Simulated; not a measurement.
A run on HgTe that went wrong

Intended: HgTe, PBE, plane waves and PAW. The input:

```yaml
crystal:
  lattice:
    - [4.6554375016, 0.0, 0.0]
    - [-2.3277187508, 4.0317271421, 0.0]
    - [0.0, 0.0, 10.42318864]
  atoms:
    - { symbol: Hg, position: [0.31614153, 0.31614153, 0.0], spin: 2.0 }
    - { symbol: Hg, position: [0.0, 0.68385847, 0.6666666667] }
    - { symbol: Hg, position: [0.68385847, 0.0, 0.3333333333] }
    - { symbol: Te, position: [0.48557095, 0.48557095, 0.5] }
    - { symbol: Te, position: [0.0, 0.51442905, 0.1666666667] }
    - { symbol: Te, position: [0.51442905, 0.0, 0.8333333333] }
basis:
  ecutwfc: 420
kpoints:
  mp_grid: { grid: [6, 6, 4] }
hamiltonian:
  xc: pbe
scf:
  occupations: { method: gaussian, width: 0.02 }
output:
  forces: true
  stress: true
  eigenvalues: true
  populations: true
magnetization:
  spin_polarized: false
```

Command:

```bash
dft run input.yaml --threads 1 --pin off --max-ram 2560MiB --backend cpu --events-out ev --progress --plain --runs-dir out
```

From the log:

```text
Error: inconsistent input (magnetization.spin_polarized): false but per-atom `spin:`, `per_species`, `initial_magnetization`, `magnetic_field`, or `spin_locking` is set
```

Task: Name the fault and the cure.

Result: The fault is starting moments without spin polarisation. Moments need two spin channels. The cure is the moments removed, as this run is meant to be without spin (a magnetic crystal would need spin polarisation switched on instead).

The change to the input:

```diff
 crystal:
   atoms:
-    - { symbol: Hg, position: [0.31614153, 0.31614153, 0.0], spin: 2.0 }
+    - { symbol: Hg, position: [0.31614153, 0.31614153, 0.0] }
-magnetization:
-  spin_polarized: false
```

The mended run converges, with a gap on the mesh of 0.65 eV, a pressure of 1.05 GPa.

The mended run took 78 s on 1 thread of AMD EPYC (Zen 3) (shared host), peak memory 0.54 GiB.

This form isn't the usual stable structure of the compound.